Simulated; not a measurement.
**MgO: Li on a Mg site**

All numbers below come from DFT PBE, scalar-relativistic, plane waves, PAW. Settings: 420 eV cutoff, 2×2×2 k-mesh, shifted by half a step, Gaussian smearing of 0.01 eV, collinear spin in charge 0 alone.

Host crystal, relaxed:

```xyz
2
Lattice="0.0000 2.1268 2.1268 2.1268 0.0000 2.1268 2.1268 2.1268 0.0000" Properties=species:S:1:pos:R:3 pbc="T T T"
Mg    0.0000    0.0000    0.0000
O     2.1268    2.1268    2.1268
```

Supercell of 32 atoms, rows in host cell vectors: -1 3 -1; -1 -1 -1; -1 -1 3. Atoms relax at the host's cell from a start displaced at random by 0.06 Å near the defect, so other minima may exist. The cell is small, so energies carry finite-size errors of tenths of an eV. The host's Kohn–Sham gap is 4.46 eV. Atoms are taken from and returned to the elements' standard states. Charged cells are corrected for image charges with the computed static dielectric tensor (mean 11.2) and aligned with the host's potential at far atoms (alignment terms reach 0.27 eV; the program doubts the alignment in some charges, where it is up to 0.27 eV). No band-filling term is added, and the Fermi level counts from the host's valence band top.

Defect: Li on a Mg site at (0.000, 0.000, 0.000) of the host cell.

**Question.** What is the formation energy of the neutral defect?

**Answer.** 3.38 eV.

**Question.** Does the neutral defect carry a moment, and how do its surroundings relax?

**Answer.** It changes the cell's moment by 1.00 μB. The nearest neighbours before are 6 O at 2.13 Å; after relaxation the atoms near the site are 6 O at 2.17 Å; the largest move is 0.05 Å.

**Question.** Charges 0, -1 were computed. Which is stable where in the gap?

**Answer.** Among the charges computed the stable one is 0 at the valence band top, changing to -1 at 0.04 eV. In charge 0 the cell has partly filled bands: a level of the defect may be part filled, the carrier may sit in the host's bands, or levels may cross between the k points, so transitions that involve it are doubtful. Without the alignment that the program doubts, the level (0/-1) would lie at -0.23 eV, outside the gap, so these runs don't decide whether the defect changes charge there. Levels between neighbouring charges: (0/-1) 0.04 eV.

Cost: 3 runs of about 19 core-minutes in all, on AMD EPYC (Zen 3) (shared hosts).